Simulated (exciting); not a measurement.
Here is an exciting sodium calculation.

input.xml

```xml
<input>
  <title>TaRu</title>
  <structure speciespath="./" tshift="false">
    <crystal scale="1">
      <basevect>3.125837556718 -4.425007259863 0.000000000000</basevect>
      <basevect>3.125837556718 4.425007259863 0.000000000000</basevect>
      <basevect>0.000000000000 0.000000000000 7.865839484843</basevect>
    </crystal>
    <species speciesfile="Ta.xml" rmt="2.3">
      <atom coord="0.500000000000 0.500000000000 0.500000000000"/>
    </species>
    <species speciesfile="Ru.xml" rmt="2.3">
      <atom coord="0.000000000000 0.000000000000 0.000000000000"/>
    </species>
  </structure>
  <groundstate do="fromscratch" ngridk="10 10 7" rgkmax="9" gmaxvr="14" lmaxapw="10" lmaxmat="10" lmaxvr="8" xctype="GGA_PBE_SOL" stype="Gaussian" swidth="0.00367493" nempty="18" ValenceRelativity="iora*" epsengy="1e-05" epspot="1e-05" maxscl="60" tforce="true" outputlevel="high"/>
  <properties>
    <chargedensityplot>
      <plot3d>
        <box grid="15 15 21">
          <origin coord="0 0 0"/>
          <point coord="1 0 0"/>
          <point coord="0 1 0"/>
          <point coord="0 0 1"/>
        </box>
      </plot3d>
    </chargedensityplot>
    <elfplot>
      <plot3d>
        <box grid="15 15 21">
          <origin coord="0 0 0"/>
          <point coord="1 0 0"/>
          <point coord="0 1 0"/>
          <point coord="0 0 1"/>
        </box>
      </plot3d>
    </elfplot>
    <exccplot>
      <plot3d>
        <box grid="15 15 21">
          <origin coord="0 0 0"/>
          <point coord="1 0 0"/>
          <point coord="0 1 0"/>
          <point coord="0 0 1"/>
        </box>
      </plot3d>
    </exccplot>
  </properties>
</input>
```

Potentials or basis: all-electron LAPW+lo, shipped species files, valence relativity iora*.

Command:

```bash
$ OMP_NUM_THREADS=1 exciting_smp
```

**Question.** Predict the density of states at the Fermi level.

**Answer.** 2.34 states/eV per cell.

**Question.** Predict the band gap on the k mesh.

**Answer.** None (metal or under the smearing width).

Caveat: the log's total energy holds no entropy term; the free energy is that total less TS from the occupations. The run has no spin-orbit coupling, so splittings on Ta are missing.

The PBEsol single point behind this (2 atoms in its input) needed 4.5 min on one thread of Arm Neoverse V2. The host was shared, so the time is rough.
